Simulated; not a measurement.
**NaLiV2O6: field gradients at two levels of theory**

Cell: a Materials Project structure (computed, not necessarily an observed phase).

Space group C2/c (No. 15); a = 10.7453, b = 9.9418, c = 5.9383 Å, β = 113.14°.

```
site  Wyckoff  site symmetry       x       y       z
  Na       4e              2  0.5000  0.4017  0.7500
  Li       4e              2  0.5000  0.2739  0.2500
   V       8f              1  0.2981  0.0899  0.7973
  O9       8f              1  0.1274  0.1053  0.6781
 O13       8f              1  0.3747  0.2392  0.8825
 O17       8f              1  0.3487  0.0147  0.5675
```

One atom of each set is listed; the run and its k-mesh use a cell of 20 atoms with edges of 7.32, 7.32, 5.94 Å.

First run. All values are calculated (DFT, PBE, plane waves and PAW, scalar-relativistic, 420 eV cutoff, Γ-centred 4×4×5 k-points, Fermi–Dirac smearing 0.02 eV), not measured.

```csv
site,V_zz (10²¹ V/m²),η
Na,-0.63,0.43
Li,0.15,0.28
V,-3.98,0.26
O9,-2.89,0.13
O13,-2.37,0.05
O17,4.21,0.35
```

Second run. The same atoms and settings, except that the functional is r2SCAN and the cutoff is 500 eV.

Question: Given the first result, estimate the second.

Answer: 

```json
{"site": "Na", "V_zz": "-0.67", "η": "0.43", "change of V_zz": "-0.04"}
{"site": "Li", "V_zz": "0.14", "η": "0.28", "change of V_zz": "-0.01"}
{"site": "V", "V_zz": "-3.76", "η": "0.24", "change of V_zz": "+0.22"}
{"site": "O9", "V_zz": "-3.03", "η": "0.16", "change of V_zz": "-0.14"}
{"site": "O13", "V_zz": "-2.48", "η": "0.15", "change of V_zz": "-0.11"}
{"site": "O17", "V_zz": "4.42", "η": "0.35", "change of V_zz": "+0.21"}
```

The largest change of V_zz is on V, from -3.98 to -3.76. The whole tensor moves most on O13, by 0.38 along its most changed direction. In per cent, |V_zz| changes by +6 on Na, -5 on V, +5 on O (all sites that start above 0.5).

With these PAW files V_zz is typically within 2 to 3 % of all-electron values, but misses above 10 % occur on Li.
For the first run: The largest force is 0.9 eV/Å, so the atoms aren't at the calculated equilibrium and relaxing them would move these values.
For the second run: At this cell the r2SCAN pressure is -7 GPa, so with r2SCAN the cell would shrink if it were relaxed. The entry's cell may itself be off. The largest force is 1.4 eV/Å, so the atoms aren't at the calculated equilibrium and relaxing them would move these values.

Of two timed runs behind this (inputs of 20 atoms), the shorter needed 56 s of wall time and the longer 2.1 min, on one thread of Arm Neoverse V2. Launch command: `dft run input.yaml --threads 1 --pin off --max-ram 2560MiB --backend cpu --events-out ev --progress --plain --runs-dir out`. The hosts were shared, so the times are rough. The program was a development build.
